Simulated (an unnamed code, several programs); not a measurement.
A 12-atom cell of YVO4 started from a crystallographic database, relaxed with r2SCAN in the unnamed code (plane waves, PAW): it is tetragonal, I4_1/amd (No. 141); conventional cell a = 7.128 Å, c = 6.284 Å, 13.31 Å³ an atom. Y is surrounded by 8 O at 2.30–2.43 Å; V is surrounded by 4 O at 1.71 Å; O is surrounded by 1 V at 1.71 Å and 2 Y at 2.30–2.43 Å. The cell was then scaled with its shape and fractional coordinates held, which makes it stiffer than a relaxed compression. Spin-unpolarised throughout; all numbers are computed.

```
V (Å³/atom)  E (meV/atom)
     12.507         30.15
     12.906          7.15
     13.305          0.00
     14.104         24.42
```

(1) Pass a cubic E = c₀ + c₁u + c₂u² + c₃u³, with u = V − 13.206 Å³, through these points.

(2) Where is the minimum, and what bulk modulus follows?

(3) Predict the energy and the pressure at the withheld volume, 13.705 Å³.

Answers

(1) c₀ = 0.42, c₁ = -8.560, c₂ = 44.533, c₃ = -5.8296 (meV and Å³).

(2) dE/du = 0 at u = +0.098, so V₀ = 13.30 Å³. B = V₀ d²E/dV² = 13.30 × (2c₂ + 6c₃u) = 13.30 × 85.639 = 1139 meV/Å³, and 1 meV/Å³ is 0.16022 GPa: 183 GPa. A third-order Birch-Murnaghan fit to all five points gives 13.31 Å³ and 181 GPa.

(3) With u = +0.499: E ≈ 6.51 meV and P = −dE/dV ≈ -5.05 GPa. The run gives 6.40 meV and, from its stress, -5.02 GPa.

Cost: 5 of the runs behind this (r2SCAN single point; inputs of 12 atoms) took 5.7 to 7.2 s of wall time each (median 6.8 s), on 2 threads of Intel Xeon 6975P-C (Granite Rapids). Launch command: `dft run input.yaml --threads 2 --pin off --max-ram 3686MiB --backend cpu --events-out ev --progress --plain --runs-dir out`. The hosts were shared with other jobs. The unnamed code was a development build.
